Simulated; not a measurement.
**Property card for Hf$_{3}$N$_{2}$**

All numbers below come from an electronic-structure code, DFT PBE, scalar-relativistic, plane waves, PAW.

Settings: cutoff 420 eV, Γ-centred mesh 12×12×12 on the computed 5-atom cell, Gaussian smearing of 0.10 eV; no spin polarisation.

The structure is relaxed at this level of theory with its symmetry kept. Whether it is the stable form of this composition wasn't checked.

```
Hf N
1.0
     1.61276    0.93113    7.79565
    -1.61276    0.93113    7.79565
     0.00000   -1.86226    7.79565
Hf N
3 2
Cartesian
  0.0000 0.0000 18.2251
  0.0000 0.0000 5.1618
  0.0000 0.0000 0.0000
  0.0000 0.0000 14.3009
  0.0000 0.0000 9.0860
```

```
Space group                                                       : R-3m (No. 166)
Volume per atom                                                   : 14.05 Å³
Formation energy from the elements' standard states (uncorrected) : -1.407 eV/atom
Kohn–Sham band gap                                                : none (metal)
Density of states at the Fermi level                              : 1.36 states/eV per cell
Löwdin character within 0.5 eV of the Fermi level                 : Hf 5d 79 %, N 2p 11 %
Bulk modulus                                                      : 208 GPa
Its pressure derivative                                           : 4.0
Bader charges (e)                                                 : Hf (2 in the cell) 0.89, Hf (1 in the cell) 2.00, N (2 in the cell) -1.89
```

Spin-orbit coupling is left out, which matters for the bands of heavy elements.

Timing: 11 of the runs behind this (inputs of 2 to 5 atoms) needed 4 s to 3.8 min of wall time each (median 1.9 min), on 1 to 2 threads of various AMD EPYC and Intel Xeon processors (where recorded). Of these: PBE fixed-volume relaxation (7 runs), 89 s to 2.1 min each on one thread; PBE cell relaxation, 2.3 min on 2 threads; PBE single point, 3.8 min on one thread. This isn't a like-for-like benchmark. Some hosts were shared with other jobs. The program was a development build.
